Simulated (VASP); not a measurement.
CoTe2: equation of state with PBE

The system is CoTe2.

```
Te Co
1.0
     3.75736    0.00000    0.00000
    -1.87868    3.25397    0.00000
     0.00000    0.00000    5.62776
Te Co
2 1
Cartesian
  0.0000 2.1693 1.3247
  1.8787 1.0847 4.3031
  0.0000 0.0000 0.0000
```

Measurements of this composition are mostly on another form, of space group No. 58.

```
Program                : VASP 6.6.1
Task                   : equation of state
Functional             : PBE
Potentials or basis    : VASP PAW PBE potentials, release 64 (Te, Co)
Cutoff                 : 520 eV
k mesh                 : 8 × 8 × 5
Occupations            : fermi-dirac, width 0.05 eV
Spin                   : collinear spin, ferromagnetic start
Starting moments       : [0.0, 0.0, 2.0] μB
Further INCAR settings : ALGO = Normal; EDIFF = 1e-07; NBANDS = 22
```

```
Equilibrium volume                        : 23.22 Å³/atom
Bulk modulus at fixed shape and positions : 81 GPa
Pressure derivative of the bulk modulus   : 4.8
```

Energy against volume, from the lowest point:
```csv
volume (Å³/atom),energy (meV/atom)
21.559,34.37
22.018,17.12
22.477,6.08
22.936,0.57
23.394,0.00
23.853,3.83
24.312,11.58
```

All runs of the series together: 26 min on 1 thread of AMD EPYC 7R43 64-Core Processor (Zen 3), on a shared host.

Caveat: the cell was scaled at fixed shape and fractional positions, which overstates the stiffness of a crystal with free parameters, most of all of layers and chains; this functional lacks dispersion, which binds the layers, so the pressure and a relaxed spacing across them are unreliable. The run has no spin-orbit coupling, so splittings on Te are missing.
